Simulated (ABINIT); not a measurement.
# TaC (Fm-3m) in ABINIT: single point with PBE

Aim: the single point of TaC with PBE.

All numbers are computed with ABINIT 10.8.3 (patched build); they aren't measurements. Logs are shortened: lines on timing, memory, paths and dates and some standing lists are left out, and cuts for length are marked. The log counts tension as positive stress, the text compression.

## (1) Starting point

It takes space group Fm-3m (No. 225, cubic). The conventional cell has a = 4.446 Å, b = 4.446 Å, c = 4.446 Å, α = 90.00°, β = 90.00°, γ = 90.00°. Around Ta (site symmetry m-3m) lie 6 C at 2.22 Å. Around C (site symmetry m-3m) lie 6 Ta at 2.22 Å.

## (2) Single point, PBE

Input file run.abi:

```
pp_dirpath "./"
pseudos "Ta.upf, C.upf"

acell 5.9409148474 5.9409148474 5.9409148474
rprim
     0.0000000000     0.7071067812     0.7071067812
     0.7071067812     0.0000000000     0.7071067812
     0.7071067812     0.7071067812     0.0000000000
ntypat 2
znucl 73 6
natom 2
typat 1 2
xred
     0.0000000000     0.0000000000     0.0000000000
     0.5000000000     0.5000000000     0.5000000000

ecut 31.0

kptopt 1
ngkpt 8 8 8
nshiftk 1
shiftk 0.0 0.0 0.0

ixc 11

nband 13
occopt 3
tsmear 0.00183747

nstep 100
tolvrs 1.0e-10

iomode 3
prtwf 0
prtden 0
prteig 0
prtebands 0
```

Potentials or basis: PseudoDojo NC SR PBE v0.4.1 standard.

Started as:

```
$ mpirun --bind-to none -np 4 abinit run.abi > log 2>&1
```

run.abo:

```text
.Version 10.8.3 of ABINIT
 Symmetries : space group Fm -3 m (#225); Bravais cF (face-center cubic)
================================================================================
 Values of the parameters that define the memory need of the present run
     intxc =       0    ionmov =       0      iscf =       7    lmnmax =       8
     lnmax =       8     mgfft =      30  mpssoang =       4    mqgrid =    3001
     natom =       2  nloc_mem =       1    nspden =       1   nspinor =       1
    nsppol =       1      nsym =      48    n1xccc =    2501    ntypat =       2
    occopt =       3   xclevel =       2
       mpw =        1243          nfft =       27000          nkpt =          29
================================================================================
================================================================================

--------------------------------------------------------------------------------
------------- Echo of variables that govern the present computation ------------
--------------------------------------------------------------------------------
 -outvars: echo values of preprocessed input variables --------
            acell      5.9409148474E+00  5.9409148474E+00  5.9409148474E+00 Bohr
              amu      1.80947900E+02  1.20110000E+01
             ecut      3.10000000E+01 Hartree
              ixc          11
         kptrlatt        8    0    0      0    8    0      0    0    8
          kptrlen      4.75273188E+01
            natom           2
            nband          13
            ngfft          30      30      30
             nkpt          29
            nstep         100
             nsym          48
           ntypat           2
           occopt           3
           prtden           0
        prtebands           0
           prteig           0
            prtwf           0
            rprim      0.0000000000E+00  7.0710678120E-01  7.0710678120E-01
                       7.0710678120E-01  0.0000000000E+00  7.0710678120E-01
                       7.0710678120E-01  7.0710678120E-01  0.0000000000E+00
          spgroup         225
           tolvrs      1.00000000E-10
           tsmear      1.83747000E-03 Hartree
            typat      1  2
           xangst      0.0000000000E+00  0.0000000000E+00  0.0000000000E+00
                       2.2229999985E+00  2.2229999985E+00  2.2229999985E+00
            xcart      0.0000000000E+00  0.0000000000E+00  0.0000000000E+00
                       4.2008611751E+00  4.2008611751E+00  4.2008611751E+00
             xred      0.0000000000E+00  0.0000000000E+00  0.0000000000E+00
                       5.0000000000E-01  5.0000000000E-01  5.0000000000E-01
            znucl       73.00000    6.00000

================================================================================

 chkinp: Checking input parameters for consistency.

================================================================================
== DATASET  1 ==================================================================

--- !DatasetInfo
iteration_state: {dtset: 1, }
dimensions: {natom: 2, nkpt: 29, mband: 13, nsppol: 1, nspinor: 1, nspden: 1, mpw: 1243, }
cutoff_energies: {ecut:  31.0, pawecutdg:  -1.0, }
electrons: {nelect:   1.70000000E+01, charge:   0.00000000E+00, occopt:   3.00000000E+00, tsmear:   1.83747000E-03, }
meta: {optdriver: 0, ionmov: 0, optcell: 0, iscf: 7, paral_kgb: 0, }
...

 Exchange-correlation functional for the present dataset will be:
  GGA: Perdew-Burke-Ernzerhof functional - ixc=11
  J.P.Perdew, K.Burke, M.Ernzerhof, PRL 77, 3865 (1996)

 Real(R)+Recip(G) space primitive vectors, cartesian coordinates (Bohr,Bohr^-1):
 R(1)=  0.0000000  4.2008612  4.2008612  G(1)= -0.1190232  0.1190232  0.1190232
 R(2)=  4.2008612  0.0000000  4.2008612  G(2)=  0.1190232 -0.1190232  0.1190232
 R(3)=  4.2008612  4.2008612  0.0000000  G(3)=  0.1190232  0.1190232 -0.1190232
 Unit cell volume ucvol=  1.4826717E+02 bohr^3
 Angles (23,13,12)=  6.00000000E+01  6.00000000E+01  6.00000000E+01 degrees

 getcut: wavevector=  0.0000  0.0000  0.0000  ngfft=  30  30  30
         ecut(hartree)=     31.000   => boxcut(ratio)=   2.01699

--- Pseudopotential description ------------------------------------------------
- pspini: atom type   1  psp file is ./Ta.upf
12 -101130 3 -1 1450                          pspcod,pspxc,lmax,lloc,mmax
     nproj     2     2     2     2

- pspini: atom type   2  psp file is ./C.upf
12 -101130 1 -1 1248                          pspcod,pspxc,lmax,lloc,mmax
     nproj     2     2     0     0

   4.41993434E+02                                ecore*ucvol(ha*bohr**3)
--------------------------------------------------------------------------------

================================================================================

--- !BeginCycle
iteration_state: {dtset: 1, }
solver: {iscf: 7, nstep: 100, nline: 4, wfoptalg: 0, }
tolerances: {tolvrs: 1.00E-10, }
...

     iter   Etot(hartree)      deltaE(h)  residm     vres2
 ETOT  1  -70.988703678335    -7.099E+01 1.149E-01 5.323E+02
 ETOT  2  -70.942988683108     4.571E-02 1.060E-02 7.300E+02
 ETOT  3  -71.169562895923    -2.266E-01 1.234E-02 4.706E-01
 ETOT  4  -71.169827658613    -2.648E-04 4.413E-03 8.092E-02
 ETOT  5  -71.169827012774     6.458E-07 5.608E-04 5.543E-02
 ETOT  6  -71.169844417588    -1.740E-05 1.804E-03 5.215E-03
 ETOT  7  -71.169846200717    -1.783E-06 1.897E-04 4.261E-05
 ETOT  8  -71.169846214880    -1.416E-08 3.703E-04 1.962E-07
 ETOT  9  -71.169846214943    -6.318E-11 6.129E-05 1.248E-10
 ETOT 10  -71.169846214945    -1.720E-12 1.273E-04 3.521E-11

 At SCF step   10       vres2   =  3.52E-11 < tolvrs=  1.00E-10 =>converged.

 Cartesian components of stress tensor (hartree/bohr^3)
  sigma(1 1)= -1.75688279E-04  sigma(3 2)=  0.00000000E+00
  sigma(2 2)= -1.75688279E-04  sigma(3 1)=  0.00000000E+00
  sigma(3 3)= -1.75688279E-04  sigma(2 1)=  0.00000000E+00

--- !ResultsGS
iteration_state: {dtset: 1, }
comment   : Summary of ground state results
lattice_vectors:
- [  0.0000000,   4.2008612,   4.2008612, ]
- [  4.2008612,   0.0000000,   4.2008612, ]
- [  4.2008612,   4.2008612,   0.0000000, ]
lattice_lengths: [   5.94091,    5.94091,    5.94091, ]
lattice_angles: [ 60.000,  60.000,  60.000, ] # degrees, (23, 13, 12)
lattice_volume:   1.4826717E+02
convergence: {deltae: -1.720E-12, res2:  3.521E-11, residm:  1.273E-04, diffor: null, }
etotal    :  -7.11698462E+01
entropy   :   0.00000000E+00
fermie    :   5.67164871E-01
cartesian_stress_tensor: # hartree/bohr^3
- [ -1.75688279E-04,   0.00000000E+00,   0.00000000E+00, ]
- [  0.00000000E+00,  -1.75688279E-04,   0.00000000E+00, ]
- [  0.00000000E+00,   0.00000000E+00,  -1.75688279E-04, ]
pressure_GPa:   5.1689E+00
xred      :
- [  0.0000E+00,   0.0000E+00,   0.0000E+00, Ta]
- [  5.0000E-01,   5.0000E-01,   5.0000E-01,  C]
cartesian_forces: # hartree/bohr
- [ -0.00000000E+00,  -0.00000000E+00,  -0.00000000E+00, ]
- [ -0.00000000E+00,  -0.00000000E+00,  -0.00000000E+00, ]
force_length_stats: {min:   0.00000000E+00, max:   0.00000000E+00, mean:   0.00000000E+00, }
...

 Integrated electronic density in atomic spheres:
 ------------------------------------------------
 Atom  Sphere_radius  Integrated_density
    1        2.00000          9.22054689
    2        2.00000          4.07513000
================================================================================

 ----iterations are completed or convergence reached----

 Mean square residual over all n,k,spin=   35.614E-08; max=  12.727E-05
 reduced coordinates (array xred) for    2 atoms
       0.000000000000      0.000000000000      0.000000000000
       0.500000000000      0.500000000000      0.500000000000
 rms dE/dt=  0.0000E+00; max dE/dt=  0.0000E+00; dE/dt below (all hartree)
    1       0.000000000000      0.000000000000      0.000000000000
    2       0.000000000000      0.000000000000      0.000000000000

 cartesian coordinates (angstrom) at end:
    1      0.00000000000000     0.00000000000000     0.00000000000000
    2      2.22299999853699     2.22299999853699     2.22299999853699

 cartesian forces (hartree/bohr) at end:
    1     -0.00000000000000    -0.00000000000000    -0.00000000000000
    2     -0.00000000000000    -0.00000000000000    -0.00000000000000
 frms,max,avg= 0.0000000E+00 0.0000000E+00   0.000E+00  0.000E+00  0.000E+00 h/b

 cartesian forces (eV/Angstrom) at end:
    1     -0.00000000000000    -0.00000000000000    -0.00000000000000
    2     -0.00000000000000    -0.00000000000000    -0.00000000000000
 frms,max,avg= 0.0000000E+00 0.0000000E+00   0.000E+00  0.000E+00  0.000E+00 e/A
 length scales=  5.940914847400  5.940914847400  5.940914847400 bohr
              =  3.143796747027  3.143796747027  3.143796747027 angstroms
 Fermi (or HOMO) energy (hartree) =   0.56716   Average Vxc (hartree)=  -0.50251
 Eigenvalues (hartree) for nkpt=  29  k points:
 kpt#   1, nband= 13, wtk=  0.00195, kpt=  0.0000  0.0000  0.0000 (reduced coord)
  -1.96798   -0.72723   -0.72723   -0.72723    0.01461    0.51145    0.51145    0.51145
   0.54150    0.54150    0.54150    0.58530    0.58530
      occupation numbers for kpt#   1
   2.00000    2.00000    2.00000    2.00000    2.00000    2.00000    2.00000    2.00000
   2.00000    2.00000    2.00000    0.00010    0.00010
 prteigrs : prtvol=0 or 1, do not print more k-points.

--- !EnergyTerms
iteration_state     : {dtset: 1, }
comment             : Components of total free energy in Hartree
kinetic             :  2.12626919311481E+01
hartree             :  7.18388694790940E+00
xc                  : -1.69952127252742E+01
Ewald energy        : -5.72222970273363E+01
psp_core            :  2.98106079203050E+00
local_psp           : -3.28187098680676E+01
non_local_psp       :  4.43900080277900E+00
internal            : -7.11695791468112E+01
'-kT*entropy'       : -2.67068133851516E-04
total_energy        : -7.11698462149450E+01
total_energy_eV     : -1.93663017442194E+03
band_energy         : -5.35969536781655E+00
...

 Cartesian components of stress tensor (hartree/bohr^3)
  sigma(1 1)= -1.75688279E-04  sigma(3 2)=  0.00000000E+00
  sigma(2 2)= -1.75688279E-04  sigma(3 1)=  0.00000000E+00
  sigma(3 3)= -1.75688279E-04  sigma(2 1)=  0.00000000E+00

-Cartesian components of stress tensor (GPa)         [Pressure=  5.1689E+00 GPa]
- sigma(1 1)= -5.16892761E+00  sigma(3 2)=  0.00000000E+00
- sigma(2 2)= -5.16892761E+00  sigma(3 1)=  0.00000000E+00
- sigma(3 3)= -5.16892761E+00  sigma(2 1)=  0.00000000E+00

== END DATASET(S) ==============================================================
================================================================================

 -outvars: echo values of variables after computation  --------
            acell      5.9409148474E+00  5.9409148474E+00  5.9409148474E+00 Bohr
           etotal     -7.1169846215E+01
            fcart     -0.0000000000E+00 -0.0000000000E+00 -0.0000000000E+00
                      -0.0000000000E+00 -0.0000000000E+00 -0.0000000000E+00
            rprim      0.0000000000E+00  7.0710678120E-01  7.0710678120E-01
                       7.0710678120E-01  0.0000000000E+00  7.0710678120E-01
                       7.0710678120E-01  7.0710678120E-01  0.0000000000E+00
           strten     -1.7568827860E-04 -1.7568827860E-04 -1.7568827860E-04
                       0.0000000000E+00  0.0000000000E+00  0.0000000000E+00
           xangst      0.0000000000E+00  0.0000000000E+00  0.0000000000E+00
                       2.2229999985E+00  2.2229999985E+00  2.2229999985E+00
             xred      0.0000000000E+00  0.0000000000E+00  0.0000000000E+00
                       5.0000000000E-01  5.0000000000E-01  5.0000000000E-01
 Calculation completed.
```

It took 5 s on 4 MPI ranks of Intel Xeon Platinum 8488C (Sapphire Rapids), shared host; peak memory 0.28 GiB.

What came out:

* Free energy: -1936.6302 eV
* Band gap on the k mesh: none (metal or under the smearing width)
* Valence electrons inside the program's atomic spheres: Ta 9.22; C 4.08

Caveat: the cutoff is too short for stress, so the log's stress isn't used. Spin-orbit coupling is left out, which matters for the levels of Ta.
